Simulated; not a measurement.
The system is ZrSiS.

```
CELL_PARAMETERS angstrom
3.54400 0.00000 0.00000
0.00000 3.54400 0.00000
0.00000 0.00000 8.05500
ATOMIC_POSITIONS crystal
Zr 0.50000 0.00000 0.72750
Zr 0.00000 0.50000 0.27250
S 0.50000 0.00000 0.37800
S 0.00000 0.50000 0.62200
Si 0.50000 0.50000 0.00000
Si 0.00000 0.00000 0.00000
```

- Program: an electronic-structure code
- Task: relaxation of cell and atoms
- Functional: BLYP
- Dispersion: D3(BJ)
- Potentials or basis: built-in PAW
- Cutoff: 420 eV (not typed: the program's choice for these potentials)
- k mesh: 8 × 8 × 4
- Occupations: fermi-dirac, width 0.05 eV
- Spin: no spin polarisation

At the start: volume 16.86 Å³/atom.

Question: Where does the relaxation end?

Answer: It ends after 5 steps and the volume is 16.65 Å³/atom (-1.2 %); space group P4/nmm (No. 129, to 0.05 Å).

Step by step:
```tsv
step	energy change (eV)	largest force (eV/Å)	volume (Å³)
1	0.0000	0.4140	101.17
2	-0.0181	0.0572	99.93
3	-0.0184	0.0076	99.88
4	-0.0184	0.0033	99.93
5	-0.0182	0.0032	99.93
```

Final structure:
```
Zr S Si
1.0
     3.52439    0.00000    0.00000
     0.00000    3.52439    0.00000
     0.00000    0.00000    8.04476
Zr S Si
2 2 2
Direct
  0.50000 0.00000 0.73066
  0.00000 0.50000 0.26934
  0.50000 0.00000 0.37889
  0.00000 0.50000 0.62111
  0.50000 0.50000 0.00000
  0.00000 0.00000 0.00000
```

Caveat: the plane-wave basis is chosen anew once the cell has moved, so the energies of steps on either side of that aren't comparable; pairwise dispersion overbinds metals, which lowers pressure and volume; the PAW data sets come from PBE, with cores solved anew for the run's functional, which leaves a small shift of forces and pressure.

Run time: the BLYP+D3(BJ) cell relaxation behind this (6 atoms in its input) needed 14 s of wall time on 2 threads of Intel Xeon 6975P-C (Granite Rapids), with a peak memory of 0.51 GiB. The command was `dft run input.yaml --threads 2 --pin off --max-ram 5632MiB --backend cpu --events-out ev --progress --plain --runs-dir out`. The host was shared, and the program was a development build.
